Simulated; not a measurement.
# Calculated electric field gradients for TiH6O2F6

The cell is a computed structure from the Materials Project (it need not be an observed phase), taken as it stands.

Space group P321 (No. 150); a = 5.6274, c = 5.5440 Å, γ = 120.00°.

| site | Wyckoff | site symmetry | x | y | z |
| --- | --- | --- | --- | --- | --- |
| Ti | 1a | 32. | 0.0000 | 0.0000 | 0.0000 |
| H | 6g | 1 | 0.1603 | 0.4916 | 0.2775 |
| O | 2d | 3.. | 0.3333 | 0.6667 | 0.3266 |
| F | 6g | 1 | 0.3005 | 0.0864 | 0.2087 |

One atom of each set is listed.

Computed with an electronic-structure code: DFT, r2SCAN, plane waves and PAW, scalar-relativistic, 500 eV cutoff, Γ-centred 5×5×5 k-points, Fermi–Dirac smearing 0.02 eV.

Conventions: |V_zz| ≥ |V_yy| ≥ |V_xx|, η = (V_xx − V_yy)/V_zz, C_Q = eQV_zz/h.

⁴⁷Ti: I = 5/2, Q = 302.0 mb; ²H: I = 1, Q = 2.858 mb; ¹⁷O: I = 5/2, Q = -25.58 mb. Nuclear quadrupole moments: year-2017 set (Pyykkö).

```
site  atoms                         first shell  V_zz (10²¹ V/m²)     η  C_Q (MHz)
  Ti      1                       6 F at 1.90 Å             -3.93  0.00      -28.7
   H      6   1 O at 1.02 Å; also 1 F at 1.53 Å              2.25  0.20      0.155
   O      2                       3 H at 1.02 Å            -15.46  0.00       9.56
   F      6  1 Ti at 1.90 Å; also 1 H at 1.53 Å             -6.62  0.85          –
```

An axis of threefold or higher order runs through Ti and O, so V_zz lies along it and η is zero. At H V_zz points along its bond to O (within 1°).

F has no stable isotope with a ground-state quadrupole moment in the table, so no C_Q is given.

The largest force is 0.5 eV/Å, so the atoms aren't at the calculated equilibrium and relaxing them would move these values.

The run took 36 s of wall time (36 s of CPU time) and 0.88 GiB at its peak, on 1 thread of Intel Xeon Platinum 8488C (Sapphire Rapids) (x86_64; 90 cores open to the job, memory cap 2.5 GiB, no GPU), a shared host with a load of 0.6 a core.
